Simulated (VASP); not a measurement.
**Pd: equation of state with vdW-DF2**

Pd:

```
Pd
1.0
     0.00000    1.94650    1.94650
     1.94650    0.00000    1.94650
     1.94650    1.94650    0.00000
Pd
1
Direct
  0.00000 0.00000 0.00000
```

```yaml
Program: VASP 6.6.1
Task: equation of state
Functional: vdW-DF2
Potentials_or_basis: VASP PAW PBE potentials, release 64 (Pd)
Cutoff: 520 eV
k_mesh: 12 × 12 × 12
Occupations: gaussian, width 0.05 eV
Spin: no spin polarisation
Further_INCAR_settings: ALGO = Normal; EDIFF = 1.00e-07
```

* Equilibrium volume: 16.92 Å³/atom (rough: see the caveat)
* Bulk modulus: 125 GPa (rough)

Energy against volume, from the lowest point:
```csv
volume (Å³/atom),energy (meV/atom)
13.865,283.81
14.160,211.63
14.455,150.92
14.750,100.44
15.045,59.09
15.340,25.90
15.635,0.00
```

Run time: 2.5 min on 1 thread of Intel(R) Xeon(R) Platinum 8488C (Sapphire Rapids) (shared host), peak memory 0.26 GiB.

Caveat: the minimum lies near or beyond the end of the volumes run; the PAW data sets were made with another functional, which shifts forces and pressure a little.
